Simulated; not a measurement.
**YGe: energies, forces and stress near the listed structure**

How do energy, forces, pressure and gap of YGe change under random distortions, further strains and shifts, distortions that keep the symmetry? Each case is one self-consistent run.

Program: an electronic-structure code. Level of theory: DFT PBE, scalar-relativistic, plane waves, PAW. These are calculated values, not measurements.

## (1) The structure to begin with

The structure is orthorhombic, space group Cmcm (No. 63). Conventional cell: a = 4.283 Å, b = 10.724 Å, c = 3.955 Å, α = 90.00°, β = 90.00°, γ = 90.00°. Y (site symmetry m2m) has 7 Ge at 2.97 to 3.21 Å as nearest neighbours. Ge (site symmetry m2m) has 2 Ge at 2.68 Å and 5 Y at 2.97 Å as nearest neighbours.

Structure file:

```xyz
4
Lattice="2.1413 -5.3622 0.0000 2.1413 5.3622 0.0000 0.0000 0.0000 3.9546" Properties=species:S:1:pos:R:3 pbc="T T T"
Y     2.1413    3.8757    0.9886
Y     2.1413   -3.8757    2.9659
Ge    2.1413    0.9049    0.9886
Ge    2.1413   -0.9049    2.9659
```

The structure comes from the Materials Project (structure only).

## (2) Random moves and strain, cell strained

Against the listed cell: strain xx, yy, zz, yz, xz, xy = +2.0, +2.9, +2.2, -2.0, -0.1, +0.7 %; atoms moved by 0.06 Å root mean square, at most 0.07 Å.

The input, input.yaml:

```yaml
crystal:
  lattice:
    - [2.1440609527, -5.5026306072, 0.1050170684]
    - [2.2238504883, 5.5344928538, -0.1094709308]
    - [-0.004112783, -0.0790919806, 4.0410861108]
  atoms:
    - { symbol: "Y", position: [0.1415598235, 0.8628394144, 0.237053049] }
    - { symbol: "Y", position: [0.8600090803, 0.1373196203, 0.7672078128] }
    - { symbol: Ge, position: [0.4091967126, 0.5784555328, 0.2345218189] }
    - { symbol: Ge, position: [0.5892334511, 0.421386365, 0.7612173193] }
basis:
  ecutwfc: 420
kpoints:
  mp_grid: { grid: [10, 10, 10] }
hamiltonian:
  xc: pbe
scf:
  occupations: { method: gaussian, width: 0.1 }
output:
  forces: true
  stress: true
  eigenvalues: true
  populations: true
```

Run with:

```sh
$ dft run input.yaml --threads 1 --pin off --max-ram 1331MiB --backend cpu --events-out ev --progress --plain --runs-dir out
```

What it wrote, cut to the lines that bear on the results:

```text
Warning: RAYON_NUM_THREADS=1 ignored (pool sized by the plan → 1); use --threads N
[...]
Pseudopotentials: kind: paw
Pseudopotential: Y, paw, valence charge 11, recommended cutoff 420 eV (normal), Y.paw
Pseudopotential: Ge, paw, valence charge 14, recommended cutoff 420 eV (normal), Ge.paw
Functional definition: PBE
[...]
Crystal: 4 atoms, lattice volume = 97.366 Å³
Basis set: ecut = 420 eV, 1897 PW (Γ), exchange–correlation on 80×80×60 points (8 copies of the dense FFT grid, shifted against one another)
Bands: 30, of which v1, the nominal top of the filled ones, is band 25 counted from 1 (24 counted from 0)
Symmetry: 1 space group operations
Space group: P1 (ITA 1), of the structure as read, at distance tolerance 4.6e-5 Å
k-points: 504 of 1000 (time reversal used)
[...]
SCF iter   1: F=—  HF=-16290.782964 eV  |F-HF|=—  |Δ(HF+E_count)|=         —  Δρ=2.25e-3  dr2=6.77e-3  ethr=1.77e-3  ⟨swp⟩=5.9  Hψ=58622  notcnv=0
[...]
SCF iter   7: F=-16290.780836 eV  HF=-16290.780836 eV  |F-HF|=1.18e-9  |Δ(HF+E_count)|=   2.89e-8  Δρ=3.63e-6  dr2=9.69e-9  ethr=2.00e-10  ⟨swp⟩=6.1  Hψ=56550  notcnv=0
[...]
SCF converged after 7 iterations
Free energy (F): -16290.780836 eV
[...]
E sigma→0 (E₀):  -16290.775495 eV
Entropy (-TS):   -0.010681 eV (-2.670 meV/atom)
Fermi energy:    10.597553 eV
[...]
--- Forces (eV/Å), atoms counted from 1 ---
  atom   1  Y      0.03387624     0.12661845     0.33745299
  atom   2  Y     -0.07616369    -0.07155850    -0.46744122
  atom   3  Ge     0.14499139     0.14623921     0.57305357
  atom   4  Ge    -0.10270312    -0.20129799    -0.44306557
[...]
--- Stress (GPa, compression-positive) ---
       -3.861321      -0.690585       0.263808
       -0.690585      -4.342512       0.920279
        0.263808       0.920279      -3.151539
  P = ⅓ Tr σ = -3.7851 GPa (-37.851 kbar)
--- Band table (eV; the first three rows and the last of 504) ---
[...]
--- Löwdin populations: 4 sites ---
  site symbol       q [e]
     0      Y     10.5586
     1      Y     10.5620
     2     Ge     14.3811
     3     Ge     14.3844
  spilling = 0.002278 (of n_electrons = 50.000000)
```

It took 73 s on 1 thread of an x86-64 CPU, shared host; peak memory 1.2 GiB.

Per atom:

```csv
atom,Löwdin electrons
Y1,10.56
Y2,10.56
Ge3,14.38
Ge4,14.38
```

## (3) A distortion of lower symmetry

What differs from the listed cell: strain xx, yy, zz, yz, xz, xy = -6.2, -5.6, +0.1, +0.0, +0.0, +0.0 %; atoms moved by 0.10 Å root mean square, at most 0.13 Å.

The input, input.yaml:

```yaml
crystal:
  lattice:
    - [2.0082208701, -5.0595037903, 0.0]
    - [2.0082208701, 5.0595037903, 0.0]
    - [0.0, 0.0, 3.9573672493]
  atoms:
    - { symbol: "Y", position: [0.1508653342, 0.8491346658, 0.2534901944] }
    - { symbol: "Y", position: [0.8491346658, 0.1508653342, 0.7534901944] }
    - { symbol: Ge, position: [0.4201216946, 0.5798783054, 0.2465098056] }
    - { symbol: Ge, position: [0.5798783054, 0.4201216946, 0.7465098056] }
basis:
  ecutwfc: 420
kpoints:
  mp_grid: { grid: [10, 10, 10] }
hamiltonian:
  xc: pbe
scf:
  occupations: { method: gaussian, width: 0.1 }
output:
  forces: true
  stress: true
  eigenvalues: true
```

Run with:

```sh
$ dft run input.yaml --threads 1 --pin off --max-ram 1331MiB --backend cpu --events-out ev --progress --plain --runs-dir out
```

What it wrote, cut to the lines that bear on the results:

```text
Warning: RAYON_NUM_THREADS=1 ignored (pool sized by the plan → 1); use --threads N
[...]
[... 4 set-up lines as earlier in the session ...]
[...]
Crystal: 4 atoms, lattice volume = 80.418 Å³
Basis set: ecut = 420 eV, 1559 PW (Γ), exchange–correlation on 80×80×54 points (8 copies of the dense FFT grid, shifted against one another)
Bands: 30, of which v1, the nominal top of the filled ones, is band 25 counted from 1 (24 counted from 0)
Symmetry: 4 space group operations
Space group: Cmc21 (ITA 36), of the structure as read, at distance tolerance 4.3e-5 Å
k-points: 186 of 1000 (time reversal used)
[...]
SCF iter   1: F=—  HF=-16290.235872 eV  |F-HF|=—  |Δ(HF+E_count)|=         —  Δρ=2.19e-3  dr2=3.01e-3  ethr=1.77e-3  ⟨swp⟩=5.8  Hψ=21661  notcnv=0
[...]
SCF iter   6: F=-16290.234065 eV  HF=-16290.234065 eV  |F-HF|=2.91e-9  |Δ(HF+E_count)|=   2.08e-7  Δρ=8.86e-6  dr2=5.38e-8  ethr=2.00e-10  ⟨swp⟩=4.9  Hψ=27701  notcnv=0
[...]
SCF converged after 6 iterations
Free energy (F): -16290.234065 eV
[...]
E sigma→0 (E₀):  -16290.227489 eV
Entropy (-TS):   -0.013152 eV (-3.288 meV/atom)
Fermi energy:    13.114610 eV
[...]
--- Forces (eV/Å), atoms counted from 1 ---
  atom   1  Y     -0.00000000     1.47259096    -0.15050386
  atom   2  Y     -0.00000000    -1.47259096    -0.15050386
  atom   3  Ge    -0.00000000    -0.05919156     0.15050579
  atom   4  Ge     0.00000000     0.05919156     0.15050579
[...]
--- Stress (GPa, compression-positive) ---
       13.238391       0.000000       0.000000
        0.000000      21.712075       0.000000
        0.000000       0.000000       7.172490
  P = ⅓ Tr σ = 14.0410 GPa (140.410 kbar)
--- Band table (eV; the first three rows and the last of 186) ---
[...]
```

Run time: 19 s. Hardware: 1 thread of an x86-64 CPU, shared host; peak memory 0.61 GiB.

Sizes of the forces (eV/Å): Y1 1.48, Y2 1.48, Ge3 0.16, Ge4 0.16.

## (4) A distortion that keeps the symmetry

The change: strain xx, yy, zz, yz, xz, xy = +5.7, +2.4, +3.0, +0.0, +0.0, +0.0 %; atoms moved by 0.10 Å root mean square, at most 0.14 Å.

The input, input.yaml:

```yaml
crystal:
  lattice:
    - [2.2635256857, -5.4925014386, 0.0]
    - [2.2635256857, 5.4925014386, 0.0]
    - [0.0, 0.0, 4.072801995]
  atoms:
    - { symbol: "Y", position: [0.1369089478, 0.8630910522, 0.25] }
    - { symbol: "Y", position: [0.8630910522, 0.1369089478, 0.75] }
    - { symbol: Ge, position: [0.4025404472, 0.5974595528, 0.25] }
    - { symbol: Ge, position: [0.5974595528, 0.4025404472, 0.75] }
basis:
  ecutwfc: 420
kpoints:
  mp_grid: { grid: [10, 10, 10] }
hamiltonian:
  xc: pbe
scf:
  occupations: { method: gaussian, width: 0.1 }
output:
  forces: true
  stress: true
  eigenvalues: true
```

Run with:

```sh
$ dft run input.yaml --threads 1 --pin off --max-ram 1331MiB --backend cpu --events-out ev --progress --plain --runs-dir out
```

What it wrote, cut to the lines that bear on the results:

```text
Warning: RAYON_NUM_THREADS=1 ignored (pool sized by the plan → 1); use --threads N
[...]
[... 4 set-up lines as earlier in the session ...]
[...]
Crystal: 4 atoms, lattice volume = 101.270 Å³
Basis set: ecut = 420 eV, 1949 PW (Γ), exchange–correlation on 80×80×60 points (8 copies of the dense FFT grid, shifted against one another)
Bands: 30, of which v1, the nominal top of the filled ones, is band 25 counted from 1 (24 counted from 0)
Symmetry: 8 space group operations
Space group: Cmcm (ITA 63), of the structure as read, at distance tolerance 4.7e-5 Å
k-points: 186 of 1000
[...]
SCF iter   1: F=—  HF=-16290.598565 eV  |F-HF|=—  |Δ(HF+E_count)|=         —  Δρ=2.16e-3  dr2=5.10e-3  ethr=1.77e-3  ⟨swp⟩=5.7  Hψ=21732  notcnv=0
[...]
SCF iter   7: F=-16290.597455 eV  HF=-16290.597455 eV  |F-HF|=6.09e-10  |Δ(HF+E_count)|=   3.19e-8  Δρ=2.07e-6  dr2=5.43e-9  ethr=2.00e-10  ⟨swp⟩=6.0  Hψ=20031  notcnv=0
[...]
SCF converged after 7 iterations
Free energy (F): -16290.597455 eV
[...]
E sigma→0 (E₀):  -16290.591861 eV
Entropy (-TS):   -0.011188 eV (-2.797 meV/atom)
Fermi energy:    10.010722 eV
[...]
--- Forces (eV/Å), atoms counted from 1 ---
  atom   1  Y      0.00000000     0.27263383     0.00000000
  atom   2  Y      0.00000000    -0.27263383     0.00000000
  atom   3  Ge     0.00000000    -0.81264901     0.00000000
  atom   4  Ge     0.00000000     0.81264901     0.00000000
[...]
--- Stress (GPa, compression-positive) ---
       -8.204111       0.000000       0.000000
        0.000000      -3.987575       0.000000
        0.000000       0.000000      -5.166150
  P = ⅓ Tr σ = -5.7859 GPa (-57.859 kbar)
--- Band table (eV; the first three rows and the last of 186) ---
[...]
```

It took 14 s on 1 thread of an x86-64 CPU, shared host; peak memory 0.67 GiB.

## (5) A change within the space group

What differs from the listed cell: strain xx, yy, zz, yz, xz, xy = -1.2, +0.3, -1.2, +0.0, +0.0, +0.0 %; atoms moved by 0.10 Å root mean square, at most 0.14 Å.

The input, input.yaml:

```yaml
crystal:
  lattice:
    - [2.114706725, -5.375873589, 0.0]
    - [2.114706725, 5.375873589, 0.0]
    - [0.0, 0.0, 3.9051665421]
  atoms:
    - { symbol: "Y", position: [0.1365175331, 0.8634824669, 0.25] }
    - { symbol: "Y", position: [0.8634824669, 0.1365175331, 0.75] }
    - { symbol: Ge, position: [0.4286381619, 0.5713618381, 0.25] }
    - { symbol: Ge, position: [0.5713618381, 0.4286381619, 0.75] }
basis:
  ecutwfc: 420
kpoints:
  mp_grid: { grid: [10, 10, 10] }
hamiltonian:
  xc: pbe
scf:
  occupations: { method: gaussian, width: 0.1 }
output:
  forces: true
  stress: true
  eigenvalues: true
  populations: true
```

Run with:

```sh
$ dft run input.yaml --threads 1 --pin off --max-ram 1331MiB --backend cpu --events-out ev --progress --plain --runs-dir out
```

What it wrote, cut to the lines that bear on the results:

```text
Warning: RAYON_NUM_THREADS=1 ignored (pool sized by the plan → 1); use --threads N
[...]
[... 4 set-up lines as earlier in the session ...]
[...]
Crystal: 4 atoms, lattice volume = 88.791 Å³
Basis set: ecut = 420 eV, 1727 PW (Γ), exchange–correlation on 80×80×54 points (8 copies of the dense FFT grid, shifted against one another)
Bands: 30, of which v1, the nominal top of the filled ones, is band 25 counted from 1 (24 counted from 0)
[... 1 set-up line as earlier in the session ...]
Space group: Cmcm (ITA 63), of the structure as read, at distance tolerance 4.5e-5 Å
k-points: 186 of 1000
[...]
SCF iter   1: F=—  HF=-16290.657085 eV  |F-HF|=—  |Δ(HF+E_count)|=         —  Δρ=2.13e-3  dr2=5.98e-3  ethr=1.77e-3  ⟨swp⟩=5.9  Hψ=21495  notcnv=0
[...]
SCF converged after 7 iterations
Free energy (F): -16290.654815 eV
[...]
E sigma→0 (E₀):  -16290.649847 eV
Entropy (-TS):   -0.009936 eV (-2.484 meV/atom)
Fermi energy:    11.907196 eV
[...]
--- Forces (eV/Å), atoms counted from 1 ---
  atom   1  Y      0.00000000    -0.64712578    -0.00000000
  atom   2  Y      0.00000000     0.64712578     0.00000000
  atom   3  Ge     0.00000000     1.67478307     0.00000000
  atom   4  Ge     0.00000000    -1.67478307    -0.00000000
[...]
--- Stress (GPa, compression-positive) ---
        3.451904      -0.000000       0.000000
       -0.000000       3.083753       0.000000
        0.000000       0.000000       4.635236
  P = ⅓ Tr σ = 3.7236 GPa (37.236 kbar)
--- Band table (eV; the first three rows and the last of 186) ---
[...]
--- Löwdin populations: 4 sites ---
  site symbol       q [e]
     0      Y     10.6507
     1      Y     10.6507
     2     Ge     14.2890
     3     Ge     14.2890
  spilling = 0.002411 (of n_electrons = 50.000000)
```

Wall time 15 s (1 thread of an x86-64 CPU, shared host); peak memory 0.61 GiB.

Site by site:

```csv
atom,Löwdin electrons
Y1,10.65
Y2,10.65
Ge3,14.29
Ge4,14.29
```

## (6) A distortion that keeps the symmetry

What differs from the listed cell: strain xx, yy, zz, yz, xz, xy = +3.6, +5.5, +4.3, +0.0, +0.0, +0.0 %; atoms moved by 0.03 Å root mean square, at most 0.04 Å.

The input, input.yaml:

```yaml
crystal:
  lattice:
    - [2.2190084743, -5.656423892, 0.0]
    - [2.2190084743, 5.656423892, 0.0]
    - [0.0, 0.0, 4.1263868119]
  atoms:
    - { symbol: "Y", position: [0.1404235793, 0.8595764207, 0.25] }
    - { symbol: "Y", position: [0.8595764207, 0.1404235793, 0.75] }
    - { symbol: Ge, position: [0.41913142, 0.58086858, 0.25] }
    - { symbol: Ge, position: [0.58086858, 0.41913142, 0.75] }
basis:
  ecutwfc: 420
kpoints:
  mp_grid: { grid: [10, 10, 10] }
hamiltonian:
  xc: pbe
scf:
  occupations: { method: gaussian, width: 0.1 }
output:
  forces: true
  stress: true
  eigenvalues: true
```

Run with:

```sh
$ dft run input.yaml --threads 1 --pin off --max-ram 1331MiB --backend cpu --events-out ev --progress --plain --runs-dir out
```

What it wrote, cut to the lines that bear on the results:

```text
Warning: RAYON_NUM_THREADS=1 ignored (pool sized by the plan → 1); use --threads N
[...]
[... 4 set-up lines as earlier in the session ...]
[...]
Crystal: 4 atoms, lattice volume = 103.586 Å³
Basis set: ecut = 420 eV, 2001 PW (Γ), exchange–correlation on 90×90×60 points (8 copies of the dense FFT grid, shifted against one another)
Bands: 30, of which v1, the nominal top of the filled ones, is band 25 counted from 1 (24 counted from 0)
[... 2 set-up lines as earlier in the session ...]
k-points: 186 of 1000
[...]
SCF iter   1: F=—  HF=-16290.599558 eV  |F-HF|=—  |Δ(HF+E_count)|=         —  Δρ=2.25e-3  dr2=1.02e-2  ethr=1.77e-3  ⟨swp⟩=5.7  Hψ=21763  notcnv=0
[...]
SCF iter   7: F=-16290.597437 eV  HF=-16290.597437 eV  |F-HF|=6.77e-10  |Δ(HF+E_count)|=   3.29e-8  Δρ=3.21e-6  dr2=8.42e-9  ethr=2.00e-10  ⟨swp⟩=5.9  Hψ=20471  notcnv=0
[...]
SCF converged after 7 iterations
Free energy (F): -16290.597437 eV
[...]
E sigma→0 (E₀):  -16290.591772 eV
Entropy (-TS):   -0.011330 eV (-2.833 meV/atom)
Fermi energy:    9.902708 eV
[...]
--- Forces (eV/Å), atoms counted from 1 ---
  atom   1  Y     -0.00000000     0.17047821    -0.00000000
  atom   2  Y      0.00000000    -0.17047821     0.00000000
  atom   3  Ge    -0.00000000     0.30860263    -0.00000000
  atom   4  Ge     0.00000000    -0.30860263     0.00000000
[...]
--- Stress (GPa, compression-positive) ---
       -7.223926      -0.000000       0.000000
       -0.000000      -7.952657       0.000000
        0.000000       0.000000      -7.278061
  P = ⅓ Tr σ = -7.4849 GPa (-74.849 kbar)
--- Band table (eV; the first three rows and the last of 186) ---
[...]
```

Run time: 14 s. Hardware: 1 thread of an x86-64 CPU, shared host; peak memory 0.69 GiB.

## (7) A change within the space group

The change: strain xx, yy, zz, yz, xz, xy = -1.9, -4.4, -5.4, +0.0, +0.0, +0.0 %; atoms moved by 0.03 Å root mean square, at most 0.04 Å.

The input, input.yaml:

```yaml
crystal:
  lattice:
    - [2.1004458001, -5.127228376, 0.0]
    - [2.1004458001, 5.127228376, 0.0]
    - [0.0, 0.0, 3.7397852107]
  atoms:
    - { symbol: "Y", position: [0.1406938125, 0.8593061875, 0.25] }
    - { symbol: "Y", position: [0.8593061875, 0.1406938125, 0.75] }
    - { symbol: Ge, position: [0.4189778761, 0.5810221239, 0.25] }
    - { symbol: Ge, position: [0.5810221239, 0.4189778761, 0.75] }
basis:
  ecutwfc: 420
kpoints:
  mp_grid: { grid: [10, 10, 10] }
hamiltonian:
  xc: pbe
scf:
  occupations: { method: gaussian, width: 0.1 }
output:
  forces: true
  stress: true
  eigenvalues: true
```

Run with:

```sh
$ dft run input.yaml --threads 1 --pin off --max-ram 1331MiB --backend cpu --events-out ev --progress --plain --runs-dir out
```

What it wrote, cut to the lines that bear on the results:

```text
Warning: RAYON_NUM_THREADS=1 ignored (pool sized by the plan → 1); use --threads N
[...]
[... 4 set-up lines as earlier in the session ...]
[...]
Crystal: 4 atoms, lattice volume = 80.551 Å³
Basis set: ecut = 420 eV, 1567 PW (Γ), exchange–correlation on 80×80×50 points (8 copies of the dense FFT grid, shifted against one another)
Bands: 30, of which v1, the nominal top of the filled ones, is band 25 counted from 1 (24 counted from 0)
[... 1 set-up line as earlier in the session ...]
Space group: Cmcm (ITA 63), of the structure as read, at distance tolerance 4.3e-5 Å
k-points: 186 of 1000
[...]
SCF iter   1: F=—  HF=-16290.489233 eV  |F-HF|=—  |Δ(HF+E_count)|=         —  Δρ=2.18e-3  dr2=2.62e-3  ethr=1.77e-3  ⟨swp⟩=5.9  Hψ=21717  notcnv=0
[...]
SCF iter   7: F=-16290.487673 eV  HF=-16290.487673 eV  |F-HF|=8.67e-9  |Δ(HF+E_count)|=   2.67e-8  Δρ=3.40e-6  dr2=5.01e-9  ethr=2.00e-10  ⟨swp⟩=5.7  Hψ=18671  notcnv=0
[...]
SCF converged after 7 iterations
Free energy (F): -16290.487673 eV
[...]
E sigma→0 (E₀):  -16290.483885 eV
Entropy (-TS):   -0.007577 eV (-1.894 meV/atom)
Fermi energy:    13.203730 eV
[...]
--- Forces (eV/Å), atoms counted from 1 ---
  atom   1  Y     -0.00000000    -0.00954855     0.00000000
  atom   2  Y      0.00000000     0.00954855    -0.00000000
  atom   3  Ge    -0.00000000     0.47784348    -0.00000000
  atom   4  Ge     0.00000000    -0.47784348     0.00000000
[...]
--- Stress (GPa, compression-positive) ---
       11.117740      -0.000000      -0.000000
       -0.000000      14.552705       0.000000
       -0.000000       0.000000      14.728450
  P = ⅓ Tr σ = 13.4663 GPa (134.663 kbar)
--- Band table (eV; the first three rows and the last of 186) ---
[...]
```

It took 11 s on 1 thread of an x86-64 CPU, shared host; peak memory 0.61 GiB.

## (8) Results

| step | case | energy (meV/atom) | pressure (GPa) | largest force (eV/Å) | gap on the mesh (eV) |
| --- | --- | --- | --- | --- | --- |
| 2 | random moves and strain, cell strained | +0.0 | -3.8 | 0.61 | 0.00 |
| 3 | a distortion of lower symmetry | +137.0 | 14.0 | 1.48 | 0.00 |
| 4 | a distortion that keeps the symmetry | +45.9 | -5.8 | 0.81 | 0.00 |
| 5 | a change within the space group | +31.4 | 3.7 | 1.67 | 0.00 |
| 6 | a distortion that keeps the symmetry | +45.9 | -7.5 | 0.31 | 0.00 |
| 7 | a change within the space group | +72.9 | 13.5 | 0.48 | 0.00 |

Energies are counted from step 2, with the smearing taken to zero. A gap of 0.00 means none on the mesh at this level.

What this shows: Among the distorted cells of the listed formula and level the largest force, 1.67 eV/Å, comes in step 5, shared by 2 atoms. The pressure is 14.0 GPa in the smallest cell and -7.5 GPa in the largest; between them shape and moved atoms count too. The distorted cells of the listed formula and level show no gap on the mesh.
